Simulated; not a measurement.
# Ge2Mo (I4/mmm): reference runs

Reference runs on Ge2Mo: the cell as given and a disturbed copy.

Program: an electronic-structure code. These are calculated values, not measurements. Logs are shortened: lines on timing, memory, paths and dates and some standing lists are left out, and cuts for length are marked.

**1. The structure**

Symmetry: I4/mmm, No. 139, tetragonal system. The conventional cell has a = 3.320 Å, b = 3.320 Å, c = 8.186 Å, α = 90.00°, β = 90.00°, γ = 90.00°. Mo (site symmetry 4/mmm) is surrounded by 10 Ge at 2.70 to 2.77 Å. Ge (site symmetry 4mm) has 5 Ge at 2.65 to 2.76 Å and 5 Mo at 2.70 to 2.77 Å as nearest neighbours.

The cell comes from a database or a generator and needn't be the stable form of this composition.

**2. Single point, PBEsol**

Contents of input.yaml:

```yaml
crystal:
  lattice:
    - [-1.6600964644, 1.6600964644, 4.0931896642]
    - [1.6600964644, -1.6600964644, 4.0931896642]
    - [1.6600964644, 1.6600964644, -4.0931896642]
  atoms:
    - { symbol: Mo, position: [0.0, 0.0, 0.0] }
    - { symbol: Ge, position: [0.33832571, 0.33832571, 0.0] }
    - { symbol: Ge, position: [0.66167429, 0.66167429, 0.0] }
kpoints:
  mp_grid: { grid: [11, 11, 11] }
scf:
  occupations: { method: fermi_dirac, width: 0.05 }
hamiltonian:
  xc: pbesol
  pseudopotentials: { kind: all_electron, lapw: { basis_error: 0.001 } }
output:
  forces: true
  stress: true
  eigenvalues: true
  populations: true
```

Potentials or basis: all-electron LAPW, scalar-relativistic.

Command:

```sh
$ dft run input.yaml --threads 2 --pin off --max-ram 8192MiB --backend cpu --events-out ev --progress --plain --runs-dir out
```

Standard output:

```text
Warning: RAYON_NUM_THREADS=2 ignored (pool sized by the plan → 2); use --threads N
Mo: projections on atomic orbitals take those of the free atom 1s2 2s2 2p6 3s2 3p6 3d10 4s2 4p6 4d5 5s1, of charge +0.00 (hamiltonian.pseudopotentials.projection_atoms)
Ge: projections on atomic orbitals take those of the free atom 1s2 2s2 2p6 3s2 3p6 3d10 4s2 4p2, of charge +0.00 (hamiltonian.pseudopotentials.projection_atoms)
LAPW: plane waves up to 8.257 Å⁻¹, error target 1.0e-3 eV per atom; small_component_spin mean_spin; Ge in spheres of 1.324 Å, 22 of its electrons in bands, Dirac shells []; Mo in spheres of 1.343 Å, 30 of its electrons in bands, Dirac shells [] (how accurate: hamiltonian.pseudopotentials.lapw.basis_error, Limitations)
Engine: dft, x86_64-unknown-linux-gnu
Pseudopotentials: kind: all_electron
Pseudopotential: Mo, LAPW, valence charge 30, lapw/all_electron/scalar/gaussian/Mo, Koelling and Harmon's equation, gaussian nucleus
Pseudopotential: Ge, LAPW, valence charge 22, lapw/all_electron/scalar/gaussian/Ge, Koelling and Harmon's equation, gaussian nucleus
Functional definition: PBEsol
  exchange = pbesol_x
  correlation = pbesol_c
Crystal: 3 atoms, lattice volume = 45.122 Å³
Basis set: ecut = 259.7449923955516 eV, 447 PW (Γ), FFT grids on a1+a3, a2+a3, a3, exchange–correlation at level 2
Bands: 45, of which v1, the nominal top of the filled ones, is band 37 counted from 1 (36 counted from 0)
Symmetry: 16 space group operations
Space group: I4/mmm (ITA 139), of the structure as read, at distance tolerance 3.6e-5 Å
k-points: 126 of 1331
Non-local potential: Mo, projectors of the file, none
Non-local potential: Ge, projectors of the file, none
Initial density: superposition of atomic densities (chi_scale 0.1, normalization cell, long waves kept (reshape's long-wave potential 0.00 eV rms))
Initial wavefunctions: plane waves of lowest kinetic energy (no species holds an atomic orbital)
Functional: x = pbesol(κ = 0.804, μ = 0.12345679012345678), c = pbesol(β = 0.046)
iter 1 solved again at ethr=1.66e-3 eV; its pass at ethr=1.00e-1 eV (dr2=1.23e0 eV) is discarded
SCF iter   1: F=—  HF=-224270.508630 eV  |F-HF|=—  |Δ(HF+E_count)|=         —  Δρ=4.56e-2  dr2=1.23e0  ethr=1.66e-3  ⟨swp⟩=2.0  Hψ=34230  notcnv=0
preconditioner: auto → Kerker (q_TF=auto, 2.963 Å⁻¹)  [metal: Δε(μ)=0.035 eV  Ē_g=24.067 eV  σ=0.050 eV  W_gap=0.18  n_scr=14 (ndim 8)  ℏωp=35.0 eV  f_vac=0.000  D(μ)=1.15/eV (n_scr^D=10)]
SCF iter   2: F=—  HF=-224269.858759 eV  |F-HF|=—  |Δ(HF+E_count)|=   6.50e-1  Δρ=1.97e-2  dr2=3.57e-1  ethr=1.66e-3  ⟨swp⟩=2.1  Hψ=17295  notcnv=0
SCF iter   3: F=—  HF=-224269.728960 eV  |F-HF|=—  |Δ(HF+E_count)|=   1.30e-1  Δρ=1.34e-2  dr2=7.30e-2  ethr=4.83e-4  ⟨swp⟩=2.0  Hψ=17537  notcnv=0
SCF iter   4: F=—  HF=-224269.710794 eV  |F-HF|=—  |Δ(HF+E_count)|=         —  Δρ=4.83e-3  dr2=1.57e-2  ethr=9.87e-5  ⟨swp⟩=2.0  Hψ=16650  notcnv=0
the basis was enlarged: its passes take 282.0 KiB over the memory plan, 2 of 2 planned eigensolver slots
SCF iter   5: F=—  HF=-224269.706087 eV  |F-HF|=—  |Δ(HF+E_count)|=   4.71e-3  Δρ=2.81e-3  dr2=4.99e-3  ethr=2.12e-5  ⟨swp⟩=2.0  Hψ=16665  notcnv=0
SCF iter   6: F=—  HF=-224269.705813 eV  |F-HF|=—  |Δ(HF+E_count)|=   2.73e-4  Δρ=1.19e-3  dr2=1.22e-3  ethr=6.74e-6  ⟨swp⟩=2.0  Hψ=16660  notcnv=0
iter 7 solved again at ethr=5.89e-8 eV; its pass at ethr=1.66e-6 eV (dr2=4.36e-5 eV) is discarded
SCF iter   7: F=—  HF=-224269.705394 eV  |F-HF|=—  |Δ(HF+E_count)|=   4.20e-4  Δρ=2.83e-4  dr2=4.35e-5  ethr=5.89e-8  ⟨swp⟩=2.0  Hψ=28130  notcnv=0
SCF iter   8: F=—  HF=-224269.705391 eV  |F-HF|=—  |Δ(HF+E_count)|=   2.90e-6  Δρ=7.76e-5  dr2=4.19e-6  ethr=5.88e-8  ⟨swp⟩=2.0  Hψ=16642  notcnv=0
SCF iter   9: F=—  HF=-224269.705390 eV  |F-HF|=—  |Δ(HF+E_count)|=   4.62e-7  Δρ=3.05e-5  dr2=9.63e-7  ethr=5.66e-9  ⟨swp⟩=2.0  Hψ=16642  notcnv=0
SCF iter  10: F=-224269.705390 eV  HF=-224269.705390 eV  |F-HF|=7.36e-9  |Δ(HF+E_count)|=   1.68e-7  Δρ=6.88e-6  dr2=1.88e-8  ethr=1.30e-9  ⟨swp⟩=2.0  Hψ=16642  notcnv=0
SCF 1 converged in 10 iterations: F = -224269.705390 eV  dr2 = 1.88e-8
SCF converged after 10 iterations
Free energy (F): -224269.705390 eV
Harris-Foulkes:  -224269.705390 eV  (|F-HF|=7.36e-9)
Internal energy: -224269.699144 eV  (E = F + TS)
E sigma→0 (E₀):  -224269.702267 eV
Entropy (-TS):   -0.006246 eV (-2.082 meV/atom)
Fermi energy:    19.112285 eV
--- Per-component energies (eV) ---
  E_band       = -5881.012559
  E_kinetic    = 230637.076109
  E_xc         = -7571.643949
  E_electrostatic = -447335.131303  (all electrons and nuclei)
  E_smearing   = -0.006246  (= −TS)
  E_closure    = 0.000000  (closes the sum)
  E_atoms      = -224247.390819  (free atoms, spherical and without spin; not in F)
  Σ components = -224269.705390   (vs F -224269.705390, Δ=0.00e0)
  Basis errors (estimates in eV, not in F): energy 2.6e-4 per atom: plane waves 2.3e-4 (1.2e-4 summed), levels above the bands 3.3e-88, relativity 1.5e-8, radial functions 3.0e-5, core shells 2.6e-7; eigenvalues (radial functions only) 2.8e-6; not estimated: angular momenta, meshes, grids; target (lapw.basis_error) 1.0e-3; muffin-tin radii Ge 1.324 Å, Mo 1.343 Å
--- Forces (eV/Å), atoms counted from 1 ---
  atom   1  Mo    -0.00000000     0.00000000     0.00000000
  atom   2  Ge     0.00000000    -0.00000000    -0.06153050
  atom   3  Ge    -0.00000000    -0.00000000     0.06153050
  max |Σ_I F_I| component: 6.94e-18 eV/Å
--- Stress (GPa, compression-positive) ---
       -2.927463      -0.000000       0.000000
       -0.000000      -2.927463      -0.000000
        0.000000      -0.000000      -0.913832
  P = ⅓ Tr σ = -2.2563 GPa (-22.563 kbar)
--- Band table (eV; the first three rows and the last of 126) ---
  k-point 0: bands = ["-356.2277", "-356.2277", "-356.2102", "-198.4048", "-198.3852", "-198.3752", "-198.3650", "-198.3650", "-144.1823", "-144.1819", "-91.4944", "-91.4944", "-91.4944", "-91.4928", "-91.4928", "-91.4906", "-41.6248", "-15.7607", "-15.7264", "-15.7264", "-5.5310", "-5.5290", "-5.5128", "-5.4836", "-5.4836", "-5.4487", "-5.4435", "-5.4435", "-5.4424", "-5.3975", "5.5959", "13.1992", "14.4844", "16.4945", "16.8069", "16.8069", "19.5215", "21.9138", "22.7265", "22.7359", "22.7359", "24.0288", "24.0288", "24.2156", "27.7936"]
  k-point 1: bands = ["-356.2277", "-356.2277", "-356.2102", "-198.4048", "-198.3852", "-198.3752", "-198.3650", "-198.3650", "-144.1823", "-144.1819", "-91.4944", "-91.4944", "-91.4943", "-91.4929", "-91.4928", "-91.4906", "-41.6230", "-15.7578", "-15.7398", "-15.7383", "-5.5343", "-5.5235", "-5.5145", "-5.4877", "-5.4828", "-5.4516", "-5.4471", "-5.4433", "-5.4326", "-5.3949", "5.8341", "13.4069", "14.0640", "16.3458", "16.5451", "17.4363", "18.7404", "21.0192", "22.1963", "22.7853", "23.1198", "23.2727", "25.1347", "25.8209", "29.0749"]
  k-point 2: bands = ["-356.2277", "-356.2277", "-356.2102", "-198.4048", "-198.3852", "-198.3752", "-198.3650", "-198.3650", "-144.1823", "-144.1819", "-91.4945", "-91.4945", "-91.4940", "-91.4931", "-91.4928", "-91.4907", "-41.6183", "-15.7742", "-15.7700", "-15.7504", "-5.5510", "-5.5132", "-5.5123", "-5.4945", "-5.4772", "-5.4557", "-5.4538", "-5.4340", "-5.4241", "-5.3864", "6.5219", "13.4638", "13.8618", "15.3491", "16.7220", "17.2608", "18.1061", "20.4347", "22.1792", "22.7607", "22.8914", "23.1321", "26.5116", "27.2495", "28.3723"]
  k-point 125: bands = ["-356.2277", "-356.2277", "-356.2102", "-198.4048", "-198.3852", "-198.3752", "-198.3650", "-198.3650", "-144.1822", "-144.1820", "-91.4946", "-91.4945", "-91.4931", "-91.4927", "-91.4927", "-91.4917", "-41.6236", "-15.7701", "-15.7403", "-15.7252", "-5.5909", "-5.5394", "-5.5325", "-5.5246", "-5.5243", "-5.4340", "-5.4046", "-5.4041", "-5.3987", "-5.3785", "7.4382", "8.8464", "16.0359", "17.2117", "18.3250", "18.4372", "18.6584", "18.8121", "20.0401", "22.6405", "23.6997", "26.3458", "27.4285", "27.4661", "27.7427"]
--- Löwdin populations: 3 sites ---
  site symbol       q [e]
     0     Mo     41.9429
     1     Ge     31.9722
     2     Ge     31.9722
  spilling = 0.001064 (of n_electrons = 106.000000)
```

populations.tsv:

```text
# site	symbol	l	j	q
# orbitals = lowdin
# n_electrons = 106.000000
# spilling = 0.001064
# projection_atom_Mo: 1s2 2s2 2p6 3s2 3p6 3d10 4s2 4p6 4d5 5s1
# projection_atom_Ge: 1s2 2s2 2p6 3s2 3p6 3d10 4s2 4p2
0	Mo	0_1S	-	1.999995
0	Mo	0_2S	-	1.999796
0	Mo	0_3S	-	1.996426
0	Mo	0_4S	-	1.938183
0	Mo	0_5S	-	0.440929
0	Mo	1_2P	-	5.999999
0	Mo	1_3P	-	5.999904
0	Mo	1_4P	-	5.985786
0	Mo	2_3D	-	9.999970
0	Mo	2_4D	-	5.581931
1	Ge	0_1S	-	1.999989
1	Ge	0_2S	-	1.999484
1	Ge	0_3S	-	1.988660
1	Ge	0_4S	-	1.338312
1	Ge	1_2P	-	5.999988
1	Ge	1_3P	-	5.996631
1	Ge	1_4P	-	2.652922
1	Ge	2_3D	-	9.996182
2	Ge	0_1S	-	1.999989
2	Ge	0_2S	-	1.999484
2	Ge	0_3S	-	1.988660
2	Ge	0_4S	-	1.338312
2	Ge	1_2P	-	5.999988
2	Ge	1_3P	-	5.996631
2	Ge	1_4P	-	2.652922
2	Ge	2_3D	-	9.996182
```

Run time: 41 s. Hardware: 2 threads of Intel Xeon Platinum 8375C at 2.90GHz (Ice Lake), shared host; peak memory 0.77 GiB.

Results:

| Quantity | Value |
| --- | --- |
| Free energy | -224269.7054 eV |
| Pressure | -2.3 GPa |
| Largest force | 0.062 eV/Å |
| Band gap on the k mesh | none (metal or under the smearing width) |

Forces on the atoms (eV/Å):
```
Mo   0.000  0.000  0.000
Ge   0.000  0.000 -0.062
Ge   0.000  0.000  0.062
```

**3. Single point, PBEsol (atoms moved at random, drawn with an rms of 0.05 Å)**

Edit input.yaml of step 2 so:

```diff
@@ -6,5 +6,5 @@
   atoms:
-    - { symbol: Mo, position: [0.0, 0.0, 0.0] }
-    - { symbol: Ge, position: [0.33832571, 0.33832571, 0.0] }
-    - { symbol: Ge, position: [0.66167429, 0.66167429, 0.0] }
+    - { symbol: Mo, position: [0.016343, -0.00538, 0.007671] }
+    - { symbol: Ge, position: [0.331691, 0.326002, -0.017636] }
+    - { symbol: Ge, position: [0.663636, 0.665488, 0.009985] }
 kpoints:
```

Potentials or basis: all-electron LAPW, scalar-relativistic.

Command:

```sh
$ dft run input.yaml --threads 2 --pin off --max-ram 8192MiB --backend cpu --events-out ev --progress --plain --runs-dir out
```

Wall time 5.3 min (2 threads of Intel Xeon Platinum 8375C at 2.90GHz (Ice Lake), shared host); peak memory 2.4 GiB.

It converged, with:

```
Free energy            : -224269.6807 eV
Pressure               : -1.8 GPa
Largest force          : 0.438 eV/Å
Band gap on the k mesh : none (metal or under the smearing width)
```

Forces in eV/Å, atoms in the order of the input:
```
Mo   0.123 -0.370 -0.198
Ge   0.214  0.320 -0.074
Ge  -0.337  0.050  0.272
```

Stress tensor (GPa, compression positive):
```
-2.50  0.01 -0.16
 0.01 -2.54  0.09
-0.16  0.09 -0.37
```

Levels at points of the mesh, in eV from the Fermi level:
| k point | band 33 | band 34 | band 35 | band 36 | band 37 | band 38 | band 39 | band 40 | band 41 | band 42 |
| --- | --- | --- | --- | --- | --- | --- | --- | --- | --- | --- |
| (0.00, 0.00, 0.00) | -4.64 | -2.64 | -2.29 | -2.28 | 0.39 | 2.80 | 3.53 | 3.62 | 3.67 | 4.77 |
